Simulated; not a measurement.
# HfH2 (I4/mmm): equation of state

Aim: energy against volume of HfH2 in PBE, for its equilibrium volume and stiffness.

Everything below comes from runs of the program. Logs are shortened: lines on timing, memory, paths and dates and some standing lists are left out, and cuts for length are marked.

## Step 1: The crystal as given

It takes space group I4/mmm (No. 139, tetragonal). The conventional cell has a = 3.478 Å, b = 3.478 Å, c = 4.361 Å, α = 90.00°, β = 90.00°, γ = 90.00°. Around Hf (site symmetry 4/mmm) lie 8 H at 2.05 Å. Around H (site symmetry -4m2) lie 4 Hf at 2.05 Å and 2 H at 2.18 Å.

## Step 2: Single point, PBE, 8.26 Å³/atom (volume scaled by 0.94)

File input.yaml:

```yaml
crystal:
  lattice:
    - [-1.7035002431, 1.7035002431, 2.1359875101]
    - [1.7035002431, -1.7035002431, 2.1359875101]
    - [1.7035002431, 1.7035002431, -2.1359875101]
  atoms:
    - { symbol: Hf, position: [0.0, 0.0, 0.0] }
    - { symbol: H, position: [0.25, 0.75, 0.5] }
    - { symbol: H, position: [0.75, 0.25, 0.5] }
hamiltonian:
  xc: pbe
  pseudopotentials: { kind: paw }
kpoints:
  mp_grid: { grid: [11, 11, 11] }
scf:
  occupations: { method: fermi_dirac, width: 0.05 }
output:
  forces: true
  stress: true
  eigenvalues: true
  write_density: true
  write_potential: true
  elf: true
  volumetric_format: npy
```

Potentials or basis: built-in PAW.

On the command line:

```
dft run input.yaml --threads 2 --pin off --max-ram 5120MiB --backend cpu --events-out ev --progress --plain --runs-dir out
```

The program printed:

```text
Warning: RAYON_NUM_THREADS=2 ignored (pool sized by the plan → 2); use --threads N
Engine: dft, aarch64-unknown-linux-gnu
Pseudopotentials: kind: paw
Pseudopotential: Hf, paw, valence charge 26, recommended cutoff 420 eV (normal), Hf.paw
Pseudopotential: H, paw, valence charge 1, recommended cutoff 420 eV (normal), H.paw
Functional definition: PBE
  parameter kappa = 0.804
  parameter beta = 0.06672455060314922
  exchange = pbe_x(kappa = kappa, mu = beta*pi^2/3)
  correlation = pbe_c(beta = beta)
Crystal: 3 atoms, lattice volume = 24.794 Å³
Basis set: ecut = 420 eV, 487 PW (Γ), exchange–correlation on 48×48×48 points (8 copies of the dense FFT grid, shifted against one another)
Bands: 18, of which v1, the nominal top of the filled ones, is band 14 counted from 1 (13 counted from 0)
Symmetry: 16 space group operations
Space group: I4/mmm (ITA 139), of the structure as read, at distance tolerance 2.9e-5 Å
k-points: 126 of 1331
Non-local potential: Hf, projectors of the file, l = 0: 3, l = 1: 2, l = 2: 2, l = 3: 3
Non-local potential: H, projectors of the file, l = 0: 2, l = 1: 1
PAW form: soft (Blöchl's): semilocal exchange-correlation on the pseudo side does not see the compensation charge
PAW one-centre angular grid: Hf, 590 points (default); XC on 64 Gauss nodes
PAW one-centre angular grid: H, 110 points (default); XC on 64 Gauss nodes
Initial density: superposition of atomic densities (neutral atoms: chi_scale 0, normalization atom), corrected by the library's trained network
Initial wavefunctions: pseudopotential atomic-orbital guess
Functional: x = pbe(κ = 0.804, μ = 0.2195149727645171), c = pbe(β = 0.06672455060314922)
SCF iter   1: F=—  HF=-15754.480271 eV  |F-HF|=—  |Δ(HF+E_count)|=         —  Δρ=1.51e-3  dr2=3.16e-4  ethr=1.77e-3  ⟨swp⟩=5.2  Hψ=9548  notcnv=0
preconditioner: auto → Kerker (q_TF=auto, 2.784 Å⁻¹)  [metal: Δε(μ)=0.089 eV  Ē_g=18.811 eV  σ=0.050 eV  W_gap=0.40  n_scr=12 (ndim 8)  ℏωp=38.0 eV  f_vac=0.000  D(μ)=0.56/eV (n_scr^D=0)]
SCF iter   2: F=—  HF=-15754.480726 eV  |F-HF|=—  |Δ(HF+E_count)|=   4.55e-4  Δρ=9.23e-4  dr2=1.31e-4  ethr=1.13e-6  ⟨swp⟩=2.2  Hψ=4759  notcnv=0
SCF iter   3: F=—  HF=-15754.480894 eV  |F-HF|=—  |Δ(HF+E_count)|=   1.67e-4  Δρ=1.66e-4  dr2=5.84e-6  ethr=4.67e-7  ⟨swp⟩=2.0  Hψ=3887  notcnv=0
SCF iter   4: F=—  HF=-15754.480896 eV  |F-HF|=—  |Δ(HF+E_count)|=   2.14e-6  Δρ=7.00e-5  dr2=8.47e-7  ethr=2.09e-8  ⟨swp⟩=2.1  Hψ=3989  notcnv=0
SCF iter   5: F=—  HF=-15754.480896 eV  |F-HF|=—  |Δ(HF+E_count)|=   1.67e-7  Δρ=4.48e-5  dr2=2.59e-7  ethr=3.02e-9  ⟨swp⟩=2.0  Hψ=4043  notcnv=0
SCF iter   6: F=-15754.480896 eV  HF=-15754.480896 eV  |F-HF|=1.24e-9  |Δ(HF+E_count)|=   3.73e-7  Δρ=9.93e-6  dr2=1.50e-8  ethr=3.57e-10  ⟨swp⟩=8.5  Hψ=15409  notcnv=0
SCF 1 converged in 6 iterations: F = -15754.480896 eV  dr2 = 1.50e-8
SCF converged after 6 iterations
Free energy (F): -15754.480896 eV
Harris-Foulkes:  -15754.480896 eV  (|F-HF|=1.24e-9)
Internal energy: -15754.476309 eV  (E = F + TS)
E sigma→0 (E₀):  -15754.478603 eV
Entropy (-TS):   -0.004587 eV (-1.529 meV/atom)
Fermi energy:    19.568150 eV
--- Per-component energies (eV) ---
  E_band       = 33.111090
  E_kinetic    = 455.824435
  E_local      = -5189.987625  (includes V_loc(G=0)·N_el)
  E_nonlocal   = -1241.338712
  E_hartree    = 2439.310364
  E_xc         = -320.101446
  E_vxc        = -292.490550  (∫ρ·V_xc dr)
  E_paw        = -6928.447590  (= ΣΔE_a)
  E_vpaw       = 1422.480642  (= ΣTr[D̂ρ^β])
  E_aug_tail   = -0.002640  (compensation charges beyond the density's cutoff)
  E_ewald      = -4969.733094
  E_smearing   = -0.004587  (= −TS)
  E_closure    = -0.000000  (closes the sum)
  Σ components = -15754.480896   (vs F -15754.480896, Δ=0.00e0)
--- Forces (eV/Å), atoms counted from 1 ---
  atom   1  Hf     0.00000000     0.00000000    -0.00000000
  atom   2  H      0.00000000     0.00000000     0.00000000
  atom   3  H      0.00000000     0.00000000     0.00000000
  max |Σ_I F_I| component: 3.25e-19 eV/Å
--- Stress (GPa, compression-positive) ---
       10.132890       0.000000       0.000000
        0.000000      10.132890      -0.000000
        0.000000       0.000000       8.533891
  P = ⅓ Tr σ = 9.5999 GPa (95.999 kbar)
--- Band table (eV; the first three rows and the last of 126) ---
  k-point 0: bands = ["-42.7986", "-11.2600", "-11.2600", "-11.1983", "7.1335", "7.2627", "7.2627", "7.2767", "7.3056", "7.3056", "7.3344", "7.9027", "18.2615", "19.0438", "19.0438", "19.9005", "21.5253", "22.9598"]
  k-point 1: bands = ["-42.7943", "-11.3203", "-11.2702", "-11.2192", "7.1423", "7.2588", "7.2653", "7.2779", "7.3015", "7.3024", "7.3300", "8.2128", "16.6636", "19.3049", "20.0457", "20.9591", "21.1610", "22.7904"]
  k-point 2: bands = ["-42.7828", "-11.4776", "-11.2975", "-11.2748", "7.1674", "7.2561", "7.2722", "7.2811", "7.2914", "7.2939", "7.3190", "9.0890", "15.0805", "19.8676", "20.0744", "20.4911", "22.9555", "23.4756"]
  k-point 125: bands = ["-42.7269", "-11.8471", "-11.5954", "-11.5712", "7.2504", "7.2571", "7.2592", "7.2625", "7.2855", "7.3071", "7.3101", "11.5165", "15.0900", "15.6186", "23.5617", "24.4279", "24.7446", "24.8758"]
```

It took 2.2 s on 2 threads of Arm Neoverse V1, shared host; peak memory 0.34 GiB.

What came out:

```
Free energy            : -15754.4809 eV
Pressure               : 9.6 GPa
Band gap on the k mesh : none (metal or under the smearing width)
```

## Step 3: Single point, PBE, 8.44 Å³/atom (volume scaled by 0.96)

File input.yaml:

```yaml
crystal:
  lattice:
    - [-1.7154971189, 1.7154971189, 2.1510301712]
    - [1.7154971189, -1.7154971189, 2.1510301712]
    - [1.7154971189, 1.7154971189, -2.1510301712]
  atoms:
    - { symbol: Hf, position: [0.0, 0.0, 0.0] }
    - { symbol: H, position: [0.25, 0.75, 0.5] }
    - { symbol: H, position: [0.75, 0.25, 0.5] }
hamiltonian:
  xc: pbe
  pseudopotentials: { kind: paw }
kpoints:
  mp_grid: { grid: [11, 11, 11] }
scf:
  occupations: { method: fermi_dirac, width: 0.05 }
output:
  forces: true
  stress: true
  eigenvalues: true
```

Potentials or basis: built-in PAW.

On the command line:

```
dft run input.yaml --threads 2 --pin off --max-ram 5120MiB --backend cpu --events-out ev --progress --plain --runs-dir out
```

It took 1.6 s on 2 threads of Arm Neoverse V1, shared host; peak memory 0.34 GiB.

Results (log left out):

- Free energy: -15754.5063 eV
- Pressure: 5.9 GPa
- Band gap on the k mesh: none (metal or under the smearing width)

## Step 4: Single point, PBE, 8.62 Å³/atom (volume scaled by 0.98)

input.yaml: that of step 3 with these lines changed.

```diff
@@ -2,5 +2,5 @@
   lattice:
-    - [-1.7154971189, 1.7154971189, 2.1510301712]
-    - [1.7154971189, -1.7154971189, 2.1510301712]
-    - [1.7154971189, 1.7154971189, -2.1510301712]
+    - [-1.7273285074, 1.7273285074, 2.1658653309]
+    - [1.7273285074, -1.7273285074, 2.1658653309]
+    - [1.7273285074, 1.7273285074, -2.1658653309]
   atoms:
```

On the command line:

```
dft run input.yaml --threads 2 --pin off --max-ram 5120MiB --backend cpu --events-out ev --progress --plain --runs-dir out
```

Wall time 1.6 s (2 threads of Arm Neoverse V1, shared host); peak memory 0.34 GiB.

It converged, with:

```
Free energy            : -15754.5201 eV
Pressure               : 2.6 GPa
Band gap on the k mesh : none (metal or under the smearing width)
```

## Step 5: Single point, PBE, 8.79 Å³/atom

input.yaml: that of step 4 with these lines changed.

```diff
@@ -2,5 +2,5 @@
   lattice:
-    - [-1.7273285074, 1.7273285074, 2.1658653309]
-    - [1.7273285074, -1.7273285074, 2.1658653309]
-    - [1.7273285074, 1.7273285074, -2.1658653309]
+    - [-1.739, 1.739, 2.1805]
+    - [1.739, -1.739, 2.1805]
+    - [1.739, 1.739, -2.1805]
   atoms:
```

On the command line:

```
dft run input.yaml --threads 2 --pin off --max-ram 5120MiB --backend cpu --events-out ev --progress --plain --runs-dir out
```

Run time: 1.6 s. Hardware: 2 threads of Arm Neoverse V1, shared host; peak memory 0.34 GiB.

The run converged. Its results:

- Free energy: -15754.5235 eV
- Pressure: -0.5 GPa
- Band gap on the k mesh: none (metal or under the smearing width)

## Step 6: Single point, PBE, 8.97 Å³/atom (volume scaled by 1.02)

input.yaml: that of step 5 with these lines changed.

```diff
@@ -2,5 +2,5 @@
   lattice:
-    - [-1.739, 1.739, 2.1805]
-    - [1.739, -1.739, 2.1805]
-    - [1.739, 1.739, -2.1805]
+    - [-1.7505168919, 1.7505168919, 2.1949408182]
+    - [1.7505168919, -1.7505168919, 2.1949408182]
+    - [1.7505168919, 1.7505168919, -2.1949408182]
   atoms:
```

Potentials or basis: built-in PAW.

On the command line:

```
dft run input.yaml --threads 2 --pin off --max-ram 5120MiB --backend cpu --events-out ev --progress --plain --runs-dir out
```

It took 1.6 s on 2 threads of Arm Neoverse V1, shared host; peak memory 0.34 GiB.

It converged, with:

| Property | Result |
| --- | --- |
| Free energy | -15754.5173 eV |
| Pressure | -3.2 GPa |
| Band gap on the k mesh | none (metal or under the smearing width) |

## Step 7: Single point, PBE, 9.14 Å³/atom (volume scaled by 1.04)

input.yaml: that of step 6 with these lines changed.

```diff
@@ -2,5 +2,5 @@
   lattice:
-    - [-1.7505168919, 1.7505168919, 2.1949408182]
-    - [1.7505168919, -1.7505168919, 2.1949408182]
-    - [1.7505168919, 1.7505168919, -2.1949408182]
+    - [-1.7618842032, 1.7618842032, 2.20919408]
+    - [1.7618842032, -1.7618842032, 2.20919408]
+    - [1.7618842032, 1.7618842032, -2.20919408]
   atoms:
```

On the command line:

```
dft run input.yaml --threads 2 --pin off --max-ram 5120MiB --backend cpu --events-out ev --progress --plain --runs-dir out
```

It took 1.6 s on 2 threads of Arm Neoverse V1, shared host; peak memory 0.34 GiB.

It converged, with:

| Property | Result |
| --- | --- |
| Free energy | -15754.5025 eV |
| Pressure | -5.7 GPa |
| Band gap on the k mesh | none (metal or under the smearing width) |

## Step 8: Single point, PBE, 9.32 Å³/atom (volume scaled by 1.06)

input.yaml: that of step 7 with these lines changed.

```diff
@@ -2,5 +2,5 @@
   lattice:
-    - [-1.7618842032, 1.7618842032, 2.20919408]
-    - [1.7618842032, -1.7618842032, 2.20919408]
-    - [1.7618842032, 1.7618842032, -2.20919408]
+    - [-1.7731066982, 1.7731066982, 2.2232657593]
+    - [1.7731066982, -1.7731066982, 2.2232657593]
+    - [1.7731066982, 1.7731066982, -2.2232657593]
   atoms:
```

On the command line:

```
dft run input.yaml --threads 2 --pin off --max-ram 5120MiB --backend cpu --events-out ev --progress --plain --runs-dir out
```

It took 1.6 s on 2 threads of Arm Neoverse V1, shared host; peak memory 0.34 GiB.

It converged, with:

| Item | Value |
| --- | --- |
| Free energy | -15754.4798 eV |
| Pressure | -8.0 GPa |
| Band gap on the k mesh | none (metal or under the smearing width) |

## Step 9: Equation of state, PBE

Potentials or basis: built-in PAW.

No new run: the results of the series are fitted here.

What came out:

| Item | Value |
| --- | --- |
| Equilibrium volume | 8.76 Å³/atom |
| Bulk modulus at fixed shape and positions | 146 GPa |
| Pressure derivative of the bulk modulus | 3.9 |

Energy against volume, from the lowest point:
```tsv
volume (Å³/atom)	energy (meV/atom)
8.265	14.19
8.440	5.72
8.616	1.12
8.792	0.00
8.968	2.07
9.144	7.00
9.320	14.55
```

Caveat: the cell was scaled at fixed shape and fractional positions, which overstates the stiffness of a crystal with free parameters, most of all of layers and chains.
